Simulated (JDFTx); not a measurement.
The system is HgS.

```
Hg S
1.0
     0.00000    2.92585    2.92585
     2.92585    0.00000    2.92585
     2.92585    2.92585    0.00000
Hg S
1 1
Direct
  0.00000 0.00000 0.00000
  0.75000 0.75000 0.75000
```

Measurements of this composition are mostly on another form, of space group No. 152.

Base run:

| Quantity | Value |
| --- | --- |
| Program | JDFTx 1.7.0 (patched build) |
| Functional | LDA |
| Potentials or basis | PseudoDojo-SR-LDA-0.4.1-standard with smoothed tails |
| Cutoff | 816 eV |
| Density cutoff | 6531 eV |
| k mesh | 8 × 8 × 8 |
| Occupations | fermi-dirac, width 0.05 eV |
| Spin | no spin polarisation |

Its results: band gap on the k mesh none (metal or under the smearing width); pressure -1.5 GPa.

Q: The run is repeated on the same cell with these changes: functional from LDA to PBEsol; potentials or basis from PseudoDojo-SR-LDA-0.4.1-standard with smoothed tails to PseudoDojo-SR-PBEsol-0.4.1-standard with smoothed tails; cutoff from 816 eV to 898 eV; density cutoff from 6531 eV to 7184 eV. What comes out?

A: Band gap on the k mesh none (metal or under the smearing width); pressure 0.7 GPa.

Caveats: the empty levels aren't tightly converged (some runs).

Wall time of the runs with 2 atoms in the input: LDA single point, 65 s; PBEsol single point, 2.1 min. They ran on one thread of Arm Neoverse V2. Launch command: `jdftx -c 1 -i HgS.in -o HgS.out`. The times give a sense of scale, and aren't a controlled comparison. The hosts were shared with other jobs.
